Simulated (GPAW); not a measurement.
Set up this calculation in GPAW 26.7.0, as an ASE script.

- Task: band structure
- Functional: PBEsol
- Potentials or basis: PAW data sets generated in the run's folder for this functional
- Cutoff: 600 eV
- Basis: pw
- k mesh: 5 × 5 × 3
- Occupations: fermi-dirac, width 0.05 eV
- Spin: no spin polarisation
- Hubbard terms: Cu d U = 1 eV
- Maxiter: 150
- Band path: GXMGZRAZ,XR,MA
- Band points: 80

HfCuSi2:

```
CELL_PARAMETERS angstrom
3.66138 0.00000 0.00000
0.00000 3.66138 0.00000
0.00000 0.00000 8.96353
ATOMIC_POSITIONS crystal
Hf 0.50000 0.00000 0.73415
Hf 0.00000 0.50000 0.26585
Cu 0.50000 0.50000 0.00000
Cu 0.00000 0.00000 0.00000
Si 0.00000 0.50000 0.82982
Si 0.50000 0.00000 0.17018
Si 0.00000 0.00000 0.50000
Si 0.50000 0.50000 0.50000
```

The cell comes from a database or a generator and needn't be the stable form of this composition.

These files were run (other wordings do the same):

run.py

```python
from ase import Atoms
from ase.dft.bandgap import bandgap
from ase.io import write
from ase.units import GPa
from gpaw import GPAW, PW, setup_paths

setup_paths.insert(0, '.')

atoms = Atoms(['Hf', 'Hf', 'Cu', 'Cu', 'Si', 'Si', 'Si', 'Si'],
              cell=[[3.66137595, 0.0, 0.0],
                    [0.0, 3.66137595, 0.0],
                    [0.0, 0.0, 8.96352592]],
              scaled_positions=[[0.5, 0.0, 0.73414502],
                                [0.0, 0.5, 0.26585498],
                                [0.5, 0.5, 0.0],
                                [0.0, 0.0, 0.0],
                                [0.0, 0.5, 0.82982021],
                                [0.5, 0.0, 0.17017979],
                                [0.0, 0.0, 0.5],
                                [0.5, 0.5, 0.5]],
              pbc=True)

calc = GPAW(mode=PW(600),
            xc='PBEsol',
            kpts={'size': (5, 5, 3), 'gamma': True},
            occupations={'name': 'fermi-dirac', 'width': 0.05},
            setups={'Cu': ':d,1.0'},
            nbands=57,
            convergence={'density': 1e-05, 'energy': 1e-05},
            maxiter=150,
            txt='gpaw.txt')
atoms.calc = calc
energy = atoms.get_potential_energy()
forces = atoms.get_forces()
stress = atoms.get_stress()
calc.write('gs.gpw')
write('result.traj', atoms)
print(f'Energy: {energy:.6f} eV')
print('Forces (eV/A):')
print(forces.round(4))
print('Stress (GPa):', (stress / GPa).round(3))
print('Fermi level:', round(calc.get_fermi_level(), 4), 'eV')
print(f'Gap: {bandgap(calc)[0]:.4f} eV, direct: {bandgap(calc, direct=True)[0]:.4f} eV')

path = atoms.cell.bandpath('GXMGZRAZ,XR,MA', npoints=80, eps=1e-4)
bs_calc = calc.fixed_density(kpts=path, symmetry='off', nbands=84,
                             convergence={'bands': 'CBM+6.0', 'eigenstates': 1e-6}, txt='bands.txt')
bs = bs_calc.band_structure()
bs.write('bs.json')
print(f'Gap on the path: {bandgap(bs_calc)[0]:.4f} eV')
```

Potentials or basis: PAW data sets generated in the run's folder for this functional, pw.

Launch:

```sh
$ gpaw-setup -f PBEsol Cu Hf Si
$ OMP_NUM_THREADS=1 python run.py
```

It gave:

| Quantity | Value |
| --- | --- |
| Pressure | -0.7 GPa |
| Largest force | 0.294 eV/Å |
| Band gap along the path | none (metal or under the smearing width) |

Caveat: with these Cu and Au data sets, volumes or pressures lay over 1.5 % or 2 GPa off other programs in two to four cells of ten; spin-orbit coupling is left out, which moves the levels of the heavy elements; U without spin polarisation on a metal has little footing; the U is typed as a test and isn't derived for this compound.

It took 5 min on 1 thread of Intel(R) Xeon(R) Platinum 8488C (Sapphire Rapids), with other jobs on the host, peak memory 0.84 GiB.
